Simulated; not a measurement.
Ni: checking an input

System: Ni, an experimental structure (space group Fm-3m); the cell holds 1 atom. Source: COD entry 9013000; it may be a high-temperature, high-pressure or metastable form.

Level of theory: development build ahead of 0.2.0, DFT, PBE, PAW, plane waves, scalar-relativistic.

```yaml
crystal:
  lattice:
    - [0.0, 1.7701, 1.7701]
    - [1.7701, 0.0, 1.7701]
    - [1.7701, 1.7701, 0.0]
  atoms:
    - { symbol: Ni, position: [0.0, 0.0, 0.0], spin: 2.0 }
magnetization:
  spin_polarized: true
hamiltonian:
  xc: pbe
  pseudopotentials: { kind: paw }
basis:
  ecutwfc: 420
kpoints:
  mp_grid: { grid: [12, 12, 12] }
scf:
  occupations: { method: fixed }
  lower_state_search: "off"
  max_iter: 50
output:
  forces: true
  stress: true
```

With one magnetic atom in the cell its copies can only be parallel; orders in a larger cell may lie lower. Only one magnetic start was run, with no search, so the state need not be the lowest.

Launched as:
```sh
dft run input.yaml --threads 2 --pin off --max-ram 5120MiB --backend cpu --events-out ev --progress --plain --runs-dir out
```

Machine: 2 threads of Arm Neoverse V2, with other jobs on the host.

Q: Does the program run this input?

A: No, it refuses it: inconsistent input (scf.occupations.method, magnetization): a σ = 0 step fill (method: fixed, or a smearing width below the step floor) with no hard lock on the total moment puts the same N_el/2 bands in each spin channel, which gives a total moment of zero, but the starting moments sum to +2.0000 μB; make the starting moments (crystal.atoms[].spin / magnetization.per_species / magnetization.initial_magnetization) sum to zero, or set magnetization.spin_locking.lock_magnetization: hard with an even integer magnetization.initial_magnetization, or use a smearing method with a finite width, such as fermi_dirac

Q: What has to change?

A: The setting at fault is “fixed occupations”: with Fermi–Dirac smearing of 0.05 eV and the automatic number of bands the same cell converges in 11 iterations, spin-polarised, site moments Ni1 0.73 μB, total 0.69 μB per cell, no gap on the k-mesh. Changes that cure it: Fermi–Dirac smearing of 0.1 eV (9 iterations, free energy shifted by -20.4 meV/atom, zero-width estimate unchanged, pressure -3.0 GPa against -3.1).
